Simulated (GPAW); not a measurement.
Write an ASE script for GPAW 26.7.0 that does the following.

* Task: equation of state
* Functional: PBE
* Dispersion: D3
* Potentials or basis: GPAW PAW data sets (gpaw-data 1.2.1)
* Cutoff: 800 eV
* Basis: pw
* k mesh: 5 × 5 × 5
* Occupations: fermi-dirac, width 0.05 eV
* Spin: collinear spin, ferromagnetic start
* Starting moments: [0.0, 2.0] μB
* Maxiter: 150
* Eos scales: [0.94, 0.96, 0.98, 1.0, 1.02, 1.04, 1.06]

The structure of PrBi lies in PrBi.cif:

```cif
data_PrBi
_cell_length_a 6.44800000
_cell_length_b 6.44800000
_cell_length_c 6.44800000
_cell_angle_alpha 90.00000000
_cell_angle_beta 90.00000000
_cell_angle_gamma 90.00000000
_space_group_name_H-M_alt 'Fm-3m'
_space_group_name_Hall '-F 4 2 3'
_space_group_IT_number 225
loop_
_space_group_symop_operation_xyz
'x,y,z'
'-x,-y,-z'
'-y,x,z'
'y,-x,-z'
'-x,-y,z'
'x,y,-z'
'y,-x,z'
'-y,x,-z'
'x,-y,-z'
'-x,y,z'
'-y,-x,-z'
'y,x,z'
'-x,y,-z'
'x,-y,z'
'y,x,-z'
'-y,-x,z'
'z,x,y'
'-z,-x,-y'
'z,-y,x'
'-z,y,-x'
'z,-x,-y'
'-z,x,y'
'z,y,-x'
'-z,-y,x'
'-z,x,-y'
'z,-x,y'
'-z,-y,-x'
'z,y,x'
'-z,-x,y'
'z,x,-y'
'-z,y,x'
'z,-y,-x'
'y,z,x'
'-y,-z,-x'
'x,z,-y'
'-x,-z,y'
'-y,z,-x'
'y,-z,x'
'-x,z,y'
'x,-z,-y'
'-y,-z,x'
'y,z,-x'
'-x,-z,-y'
'x,z,y'
'y,-z,-x'
'-y,z,x'
'x,-z,y'
'-x,z,-y'
'x,y+1/2,z+1/2'
'-x,-y+1/2,-z+1/2'
'-y,x+1/2,z+1/2'
'y,-x+1/2,-z+1/2'
'-x,-y+1/2,z+1/2'
'x,y+1/2,-z+1/2'
'y,-x+1/2,z+1/2'
'-y,x+1/2,-z+1/2'
'x,-y+1/2,-z+1/2'
'-x,y+1/2,z+1/2'
'-y,-x+1/2,-z+1/2'
'y,x+1/2,z+1/2'
'-x,y+1/2,-z+1/2'
'x,-y+1/2,z+1/2'
'y,x+1/2,-z+1/2'
'-y,-x+1/2,z+1/2'
'z,x+1/2,y+1/2'
'-z,-x+1/2,-y+1/2'
'z,-y+1/2,x+1/2'
'-z,y+1/2,-x+1/2'
'z,-x+1/2,-y+1/2'
'-z,x+1/2,y+1/2'
'z,y+1/2,-x+1/2'
'-z,-y+1/2,x+1/2'
'-z,x+1/2,-y+1/2'
'z,-x+1/2,y+1/2'
'-z,-y+1/2,-x+1/2'
'z,y+1/2,x+1/2'
'-z,-x+1/2,y+1/2'
'z,x+1/2,-y+1/2'
'-z,y+1/2,x+1/2'
'z,-y+1/2,-x+1/2'
'y,z+1/2,x+1/2'
'-y,-z+1/2,-x+1/2'
'x,z+1/2,-y+1/2'
'-x,-z+1/2,y+1/2'
'-y,z+1/2,-x+1/2'
'y,-z+1/2,x+1/2'
'-x,z+1/2,y+1/2'
'x,-z+1/2,-y+1/2'
'-y,-z+1/2,x+1/2'
'y,z+1/2,-x+1/2'
'-x,-z+1/2,-y+1/2'
'x,z+1/2,y+1/2'
'y,-z+1/2,-x+1/2'
'-y,z+1/2,x+1/2'
'x,-z+1/2,y+1/2'
'-x,z+1/2,-y+1/2'
'x+1/2,y,z+1/2'
'-x+1/2,-y,-z+1/2'
'-y+1/2,x,z+1/2'
'y+1/2,-x,-z+1/2'
'-x+1/2,-y,z+1/2'
'x+1/2,y,-z+1/2'
'y+1/2,-x,z+1/2'
'-y+1/2,x,-z+1/2'
'x+1/2,-y,-z+1/2'
'-x+1/2,y,z+1/2'
'-y+1/2,-x,-z+1/2'
'y+1/2,x,z+1/2'
'-x+1/2,y,-z+1/2'
'x+1/2,-y,z+1/2'
'y+1/2,x,-z+1/2'
'-y+1/2,-x,z+1/2'
'z+1/2,x,y+1/2'
'-z+1/2,-x,-y+1/2'
'z+1/2,-y,x+1/2'
'-z+1/2,y,-x+1/2'
'z+1/2,-x,-y+1/2'
'-z+1/2,x,y+1/2'
'z+1/2,y,-x+1/2'
'-z+1/2,-y,x+1/2'
'-z+1/2,x,-y+1/2'
'z+1/2,-x,y+1/2'
'-z+1/2,-y,-x+1/2'
'z+1/2,y,x+1/2'
'-z+1/2,-x,y+1/2'
'z+1/2,x,-y+1/2'
'-z+1/2,y,x+1/2'
'z+1/2,-y,-x+1/2'
'y+1/2,z,x+1/2'
'-y+1/2,-z,-x+1/2'
'x+1/2,z,-y+1/2'
'-x+1/2,-z,y+1/2'
'-y+1/2,z,-x+1/2'
'y+1/2,-z,x+1/2'
'-x+1/2,z,y+1/2'
'x+1/2,-z,-y+1/2'
'-y+1/2,-z,x+1/2'
'y+1/2,z,-x+1/2'
'-x+1/2,-z,-y+1/2'
'x+1/2,z,y+1/2'
'y+1/2,-z,-x+1/2'
'-y+1/2,z,x+1/2'
'x+1/2,-z,y+1/2'
'-x+1/2,z,-y+1/2'
'x+1/2,y+1/2,z'
'-x+1/2,-y+1/2,-z'
'-y+1/2,x+1/2,z'
'y+1/2,-x+1/2,-z'
'-x+1/2,-y+1/2,z'
'x+1/2,y+1/2,-z'
'y+1/2,-x+1/2,z'
'-y+1/2,x+1/2,-z'
'x+1/2,-y+1/2,-z'
'-x+1/2,y+1/2,z'
'-y+1/2,-x+1/2,-z'
'y+1/2,x+1/2,z'
'-x+1/2,y+1/2,-z'
'x+1/2,-y+1/2,z'
'y+1/2,x+1/2,-z'
'-y+1/2,-x+1/2,z'
'z+1/2,x+1/2,y'
'-z+1/2,-x+1/2,-y'
'z+1/2,-y+1/2,x'
'-z+1/2,y+1/2,-x'
'z+1/2,-x+1/2,-y'
'-z+1/2,x+1/2,y'
'z+1/2,y+1/2,-x'
'-z+1/2,-y+1/2,x'
'-z+1/2,x+1/2,-y'
'z+1/2,-x+1/2,y'
'-z+1/2,-y+1/2,-x'
'z+1/2,y+1/2,x'
'-z+1/2,-x+1/2,y'
'z+1/2,x+1/2,-y'
'-z+1/2,y+1/2,x'
'z+1/2,-y+1/2,-x'
'y+1/2,z+1/2,x'
'-y+1/2,-z+1/2,-x'
'x+1/2,z+1/2,-y'
'-x+1/2,-z+1/2,y'
'-y+1/2,z+1/2,-x'
'y+1/2,-z+1/2,x'
'-x+1/2,z+1/2,y'
'x+1/2,-z+1/2,-y'
'-y+1/2,-z+1/2,x'
'y+1/2,z+1/2,-x'
'-x+1/2,-z+1/2,-y'
'x+1/2,z+1/2,y'
'y+1/2,-z+1/2,-x'
'-y+1/2,z+1/2,x'
'x+1/2,-z+1/2,y'
'-x+1/2,z+1/2,-y'
loop_
_atom_site_label
_atom_site_type_symbol
_atom_site_symmetry_multiplicity
_atom_site_Wyckoff_symbol
_atom_site_fract_x
_atom_site_fract_y
_atom_site_fract_z
_atom_site_occupancy
Bi1 Bi 4 b 0.5000000000 0.0000000000 0.0000000000 1
Pr1 Pr 4 a 0.0000000000 0.0000000000 0.0000000000 1
```

These files were run (other wordings do the same):

run.py

```python
import spglib
from ase import Atoms
from ase.calculators.mixing import SumCalculator
from ase.eos import EquationOfState
from ase.io import Trajectory, read
from ase.units import GPa
from dftd3.ase import DFTD3
from gpaw import GPAW, PW

atoms = read('PrBi.cif')
cell, positions, numbers = spglib.find_primitive(
    (atoms.cell[:], atoms.get_scaled_positions(), atoms.numbers), symprec=1e-4)
atoms = Atoms(numbers, cell=cell, scaled_positions=positions, pbc=True)
atoms.set_initial_magnetic_moments([0.0, 2.0])

traj = Trajectory('eos.traj', 'w')
volumes, energies = [], []
for x in [0.94, 0.96, 0.98, 1.0, 1.02, 1.04, 1.06]:
    a = atoms.copy()
    a.set_cell(atoms.cell * x**(1 / 3), scale_atoms=True)
    calc = GPAW(mode=PW(800),
                xc='PBE',
                kpts={'size': (5, 5, 5), 'gamma': True},
                occupations={'name': 'fermi-dirac', 'width': 0.05},
                nbands=28,
                convergence={'density': 1e-05, 'energy': 1e-05},
                maxiter=150,
                txt=f'eos-{x:.2f}.txt')
    a.calc = SumCalculator([calc, DFTD3(method='pbe', damping='d3zero')])
    energies.append(a.get_potential_energy())
    volumes.append(a.get_volume())
    p = -a.get_stress()[:3].mean() / GPa
    calc.write(f'eos-{x:.2f}.gpw')
    traj.write(a)
    print(f'{x:.2f} {volumes[-1]:10.4f} A^3 {energies[-1]:14.6f} eV {p:9.3f} GPa', flush=True)

v0, e0, B = EquationOfState(volumes, energies, eos='birchmurnaghan').fit()
print(f'V0 = {v0:.4f} A^3, E0 = {e0:.6f} eV, B0 = {B / GPa:.2f} GPa')
```

Potentials or basis: GPAW PAW data sets (gpaw-data 1.2.1), pw.

Launch:

```console
$ OMP_NUM_THREADS=1 python run.py
```

Results of the run:

The equilibrium volume is 33.97 Å³/atom and the bulk modulus is 44 GPa. The pressure derivative of the bulk modulus is 3.7.

Caveat: one-centre terms of the f shell are cut off; the magnetic or orbital state may not be the lowest; without U or exact exchange the f levels are misplaced, which can close gaps and shift moments and volumes.

Run time: 6.4 min on 1 thread of Intel(R) Xeon(R) Platinum 8488C (Sapphire Rapids), with other jobs on the host, peak memory 0.56 GiB.
